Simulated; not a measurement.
The cell is ZnIn₂Te₄ (started from an entry of an open crystallographic database); cell and atoms were relaxed with r2SCAN. The symmetry is I-4 (No. 82, tetragonal); conventional cell a = 6.202 Å, c = 12.488 Å, 34.31 Å³ an atom. Zn is surrounded by 4 Te at 2.67 Å; In is surrounded by 4 Te at 2.82 Å; Te is surrounded by 1 Zn at 2.67 Å and 2 In at 2.82 Å.

```cif
data_structure
_symmetry_space_group_name_H-M 'P 1'
_symmetry_Int_Tables_number 1
_cell_length_a 7.6301
_cell_length_b 7.6301
_cell_length_c 7.6301
_cell_angle_alpha 132.041
_cell_angle_beta 132.041
_cell_angle_gamma 70.164
_cell_volume 240.16
loop_
_atom_site_label
_atom_site_type_symbol
_atom_site_fract_x
_atom_site_fract_y
_atom_site_fract_z
_atom_site_occupancy
Zn1 Zn 0.00000 0.00000 0.00000 1
In1 In 0.50000 0.50000 0.00000 1
In2 In 0.75000 0.25000 0.50000 1
Te1 Te 0.34747 0.39307 0.47865 1
Te2 Te 0.60693 0.08558 0.95440 1
Te3 Te 0.91442 0.86882 0.52135 1
Te4 Te 0.13118 0.65253 0.04560 1
```

The questions ask for values computed with an electronic-structure code on this geometry. The values are computed, non-magnetic, and not measurements.

Given (6×6×6 mesh): The PBE gap is direct at Γ: 0.94 eV.

(1) What does PBE+SOC give for the gap (6×6×6 mesh)?

(2) Estimate the gap with r2SCAN on 6×6×6.

(3) Estimate the gap with HSE06 on 4×4×4.

(4) What do these levels agree on?

Answers

(1) The PBE+SOC gap is direct at Γ: 0.67 eV. The gap differs by -0.27 eV from PBE's.

(2) With r2SCAN the gap is 1.36 eV and direct, at Γ. The gap differs by +0.42 eV from PBE's.

(3) HSE06 gives a direct gap of 1.69 eV at Γ. The gap differs by +0.75 eV from PBE's.

(4) r2SCAN covers 56 % of the step from PBE to HSE06. Spin-orbit coupling moves PBE's least or direct gap by up to 0.272 eV, so it has to be included where a tenth of an eV counts. Among these functionals the gap stays direct.

Only the levels marked +SOC include spin-orbit coupling.

Time and hardware: 7 timed runs behind this (inputs of 7 atoms) took 9.7 s to 2.5 min of wall time each (median 98 s), on 2 threads of AMD EPYC 7R13 (Zen 3), plus one NVIDIA H100 GPU for 3 of the runs. Of these: PBE band structure, 39 s on 2 threads; r2SCAN single point, 41 s on 2 threads; PBE relaxation, 98 s on 2 threads; HSE06 single point, 1.8 min on one NVIDIA H100 GPU, with 2 threads; r2SCAN relaxation, 2.5 min on 2 threads. The times give a sense of scale, and aren't a controlled comparison. The hosts were shared, so the times are rough. The program was a development build.
